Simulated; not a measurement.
The calculation used an electronic-structure code, DFT PBE, scalar-relativistic, plane waves, PAW. All cells share a 420 eV cutoff and Γ-centred k meshes spaced at most about 0.3 Å⁻¹ (about 0.25 or finer for metals, 2π included). No spin polarisation.

These are static total energies at zero pressure.

Question: Order these relaxed structures of Mg3As2 by energy, lowest first, with the energy over the lowest of them.
A.

```cif
data_structure
_symmetry_space_group_name_H-M 'Pm-3m'
_symmetry_Int_Tables_number 221
_cell_length_a 4.9218
_cell_length_b 4.9218
_cell_length_c 4.9218
_cell_angle_alpha 90.000
_cell_angle_beta 90.000
_cell_angle_gamma 90.000
_cell_volume 119.23
loop_
_atom_site_label
_atom_site_type_symbol
_atom_site_symmetry_multiplicity
_atom_site_Wyckoff_symbol
_atom_site_fract_x
_atom_site_fract_y
_atom_site_fract_z
_atom_site_occupancy
Mg1 Mg 3 d 0.50000 0.00000 0.00000 1
As1 As 1 b 0.50000 0.50000 0.50000 1
As2 As 1 a 0.00000 0.00000 0.00000 1
```

B.

```cif
data_structure
_symmetry_space_group_name_H-M 'Pn-3m:1'
_symmetry_Int_Tables_number 224
_cell_length_a 6.2149
_cell_length_b 6.2149
_cell_length_c 6.2149
_cell_angle_alpha 90.000
_cell_angle_beta 90.000
_cell_angle_gamma 90.000
_cell_volume 240.05
loop_
_atom_site_label
_atom_site_type_symbol
_atom_site_symmetry_multiplicity
_atom_site_Wyckoff_symbol
_atom_site_fract_x
_atom_site_fract_y
_atom_site_fract_z
_atom_site_occupancy
Mg1 Mg 6 d 0.00000 0.50000 0.50000 1
As1 As 4 b 0.25000 0.25000 0.25000 1
```

C.

```cif
data_structure
_symmetry_space_group_name_H-M 'P-3m1'
_symmetry_Int_Tables_number 164
_cell_length_a 4.2957
_cell_length_b 4.2957
_cell_length_c 6.7653
_cell_angle_alpha 90.000
_cell_angle_beta 90.000
_cell_angle_gamma 120.000
_cell_volume 108.11
loop_
_atom_site_label
_atom_site_type_symbol
_atom_site_symmetry_multiplicity
_atom_site_Wyckoff_symbol
_atom_site_fract_x
_atom_site_fract_y
_atom_site_fract_z
_atom_site_occupancy
Mg1 Mg 1 a 0.00000 0.00000 0.00000 1
Mg2 Mg 2 d 0.33333 0.66667 0.64139 1
As1 As 2 d 0.33333 0.66667 0.23073 1
```

Answer: C (0 meV/atom), B (147 meV/atom), A (454 meV/atom). Forms: C anti-La2O3 (A sesquioxide) type, P-3m1; B Pn-3m; A Pm-3m. Counting As atoms around Mg (those within 1.25 times the shortest such distance or 1.15 times the sum of covalent radii; a slash parts the counts of unlike sites): C has Mg 4/6; B has Mg 4; A has Mg 2. Origin: A, invented; B and C, each reached from a cell as deposited in COD. The lowest form computed isn't among them: it has space group Ia-3 (No. 206), 24.2 Å³/atom, is reached from a Materials Project cell and lies 19 meV/atom below the best shown.

Cells relaxed within their symmetry can be saddle points. Some structure types and database cells were kept out of the candidates from the start, so a known form may be missing.
